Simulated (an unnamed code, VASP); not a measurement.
## One calculation of CoH, two programs

The input INCAR:

```
ALGO = Normal
EDIFF = 1E-7
ENCUT = 520
GGA = PE
ISIF = 2
ISMEAR = -1
ISPIN = 2
LASPH = T
LCHARG = F
LMAXMIX = 4
LORBIT = 11
LREAL = F
LWAVE = F
MAGMOM = 2 0
NBANDS = 16
NELM = 100
PREC = Accurate
SIGMA = 0.05
```

File KPOINTS:

```
k-points
0
Gamma
  12 12 12
```

Contents of POSCAR:

```
CoH
1.0
    0.0000000000      1.8053396900      1.8053396900
    1.8053396900      0.0000000000      1.8053396900
    1.8053396900      1.8053396900      0.0000000000
Co H
1 1
Direct
    0.0000000000      0.0000000000      0.0000000000
    0.5000000000      0.5000000000      0.5000000000
```

The input input.yaml:

```yaml
crystal:
  lattice:
    - [0.0, 1.80533969, 1.80533969]
    - [1.80533969, 0.0, 1.80533969]
    - [1.80533969, 1.80533969, 0.0]
  atoms:
    - { symbol: Co, position: [0.0, 0.0, 0.0], spin: 2.0 }
    - { symbol: H, position: [0.5, 0.5, 0.5] }
hamiltonian:
  xc: pbe
  pseudopotentials: { kind: paw }
magnetization:
  spin_polarized: true
kpoints:
  mp_grid: { grid: [12, 12, 12] }
scf:
  occupations: { method: fermi_dirac, width: 0.05 }
output:
  forces: true
  stress: true
  eigenvalues: true
```

Change from the starting cell: volume scaled by 0.94.

Alike in both runs: task single point; functional PBE; k mesh 12 × 12 × 12; occupations fermi-dirac, width 0.05 eV; collinear spin, ferromagnetic start.

|  | VASP | unnamed code |
| --- | --- | --- |
| version | VASP 6.6.1 | unnamed code |
| potentials or method | VASP PAW PBE potentials, release 64 (Co, H) | unnamed-code PAW |
| plane-wave cutoff (eV) | 520 | 420 |
| valence electrons in the cell | 10 | 18 |

|  | VASP | unnamed code | unnamed code less VASP |
| --- | --- | --- | --- |
| gap on the k mesh at the Fermi level (eV) | none | none | - |
| pressure (GPa) | 18.2 | 18.7 | +0.51 |
| net moment per atom (μB) | 0.55 | 0.56 | +0.004 |
| size of the moment on the site where the two differ most (μB) | 1.13 | 1.10 | -0.033 |

Site moments also hang on the region over which each program counts them. A gap of «none» marks a metal or a gap that the smearing closes. The two sets of potentials don't hold the same shells in valence.

Caveats: the pressure holds a Pulay correction of +0.4 GPa for the finite cutoff (unnamed code).

Cost of the runs:

|  | VASP | unnamed code |
| --- | --- | --- |
| wall time | not given | 1.5 s |
| run on | 1 core | 2 threads |
| processor | AMD EPYC 9R45 (Zen 5) | Arm Neoverse V2 |
| launch command | `mpirun -np 1 vasp_std > vasp.out` | `dft run input.yaml --threads 2 --pin off --max-ram 5120MiB --backend cpu --events-out ev --progress --plain --runs-dir out` |

Each run was timed once on a host shared with other jobs, which can slow it. A run may also have computed things that aren't shown. The unnamed code was a development build.
